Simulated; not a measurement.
**TiPt under changes of volume**

One of the cells (16.261 Å³/atom); the others are scaled copies at fixed shape and fractional positions:

```
Pt Ti
1.0
     3.19200    0.00000    0.00000
     0.00000    3.19200    0.00000
     0.00000    0.00000    3.19200
Pt Ti
1 1
Cartesian
  0.0000 0.0000 0.0000
  1.5960 1.5960 1.5960
```

```yaml
Program: an electronic-structure code
Functional: PBEsol
Potentials_or_basis: built-in PAW
Cutoff: "420 eV (not typed: the program's choice for these potentials)"
k_mesh: 8 × 8 × 8
Occupations: fermi-dirac, width 0.05 eV
Spin: no spin polarisation
```

| volume (Å³/atom) | energy over the lowest point (meV/atom) | pressure (GPa) |
| --- | --- | --- |
| 15.286 | 1.20 | 2.8 |
| 15.611 | 0.00 | -1.5 |
| 15.936 | 7.07 | -5.4 |
| 16.261 | 21.51 | -8.8 |
| 16.587 | 42.51 | -11.8 |
| 16.912 | 69.32 | -14.5 |
| 17.237 | ? | ? |

Question: What does the run at 17.237 Å³/atom give?

Answer: Energy over the lowest point 101.29 meV/atom; pressure -16.9 GPa.

Worked out: A Birch-Murnaghan fit of order 3 (a polynomial in V^(-2/3)) to the other rows has its minimum at 15.49 Å³/atom with B0 = V·E''(V) = 203 GPa and B' = 4.6. It gives 101.27 meV/atom at 17.237 Å³/atom, against the run's 101.29, and -dE/dV = -16.9 GPa, against -16.9.

Energies are extrapolated to zero smearing.

Caveats: the PAW data sets come from PBE, with cores solved anew for the run's functional, which leaves a small shift of forces and pressure.

Cost: 7 timed runs behind this (PBEsol single point; inputs of 2 atoms) needed 0.95 to 1.4 s of wall time each (median 1.1 s), on 2 threads of Intel Xeon at 2.7 GHz. Launch command: `dft run input.yaml --threads 2 --pin off --max-ram 5632MiB --backend cpu --events-out ev --progress --plain --runs-dir out`. The hosts were shared, so the times are rough. The program was a development build.
